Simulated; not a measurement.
TiPbO3, space group Pm-3m, a comparison of functionals at one structure

With the DFT code, driven from Python.

Contents of `tipbo3.xyz`:
```text
5
Lattice="3.9639 0.0 0.0 0.0 3.9639 0.0 0.0 0.0 3.9639" Properties=species:S:1:pos:R:3 pbc="T T T"
Ti    1.98195000    1.98195000    1.98195000
Pb    0.00000000    0.00000000    0.00000000
O     0.00000000    1.98195000    1.98195000
O     1.98195000    0.00000000    1.98195000
O     1.98195000    1.98195000    0.00000000
```

Run as a notebook:

**Cell 1**
```python
import warnings

import dft as az
```

**Cell 2**
```python
warnings.simplefilter('ignore', az.DeckWarning)
```

**Cell 3**
```python
tipbo3 = az.Crystal.from_extxyz('tipbo3.xyz')
```

**Cell 4**
```python
len(tipbo3.resolved().sites)
```
Output:
```text
5
```

**Cell 5**
```python
setup = (
    tipbo3.calculation()
    .pseudopotentials('paw')
    .occupations('Fixed')
    .kpoints(6, 6, 6, center='gamma')
    .forces()
    .stress()
)
```

**Cell 6**
```python
rows = []
for value in ['lda', 'rpbe', 'r2scan', 'blyp', 'pbesol']:
    r = setup.functional(value).run(threads=1, pin='off').report
    rows.append((value, r['free_energy_ev'] / len(r['lattice']['sites']), r['n_iterations'], sum(r['stress_gpa'][i][i] for i in range(3)) / 3, max(abs(f) for row in r['forces_ev_ang'] for f in row), r['n_kpoints']))
```

**Cell 7**
```python
print('  functional   F/atom (eV)    iterations       P (GPa)  max component (eV/A)      k-points')
for row in rows:
    print(f'{str(row[0]):>12s}  {row[1]:12.5f}  {row[2]:12d}  {row[3]:12.3f}  {row[4]:20.4f}  {row[5]:12d}')
```
Output:
```text
  functional   F/atom (eV)    iterations       P (GPa)  max component (eV/A)      k-points
         lda   -3144.52869             7       -10.981                0.0000            20
        rpbe   -3227.40446             7         4.638                0.0000            20
      r2scan   -3227.14895             8        -4.022                0.0000            20
        blyp   -3230.58553             7         5.768                0.0000            20
      pbesol   -3183.09289             7        -5.997                0.0000            20
```

From lowest to highest: LDA (-11.0 GPa), PBEsol (-6.0 GPa), r2SCAN (-4.0 GPa), RPBE (4.6 GPa) and BLYP (5.8 GPa). At a fixed cell a lower pressure usually means a smaller equilibrium volume, so LDA prefers the smallest cell and BLYP the largest. Gaps by band count in the reports: LDA 1.60 eV, RPBE 1.68 eV, r2SCAN 1.94 eV, BLYP 1.72 eV and PBEsol 1.61 eV (Kohn-Sham values on this mesh, as a rule under measured gaps).

What to keep in mind:
- The run is spin-unpolarised.
- Forces vanish by symmetry here and test nothing.
- Of the deposited cell: it was measured well above room temperature.
- Pressure is positive in compression.
- Spin-orbit coupling, which matters for elements this heavy, is left out.
- The structure is a deposited one; some such entries were measured under pressure or heat, so a shift against it needn't be the functional's error alone.
- Total energies of different functionals can't be compared; pressures, moments and gaps at this one structure can.
- Finished in 12 s on 1 thread of Arm Neoverse V2, with other jobs on the host, peak memory 0.54 GiB.
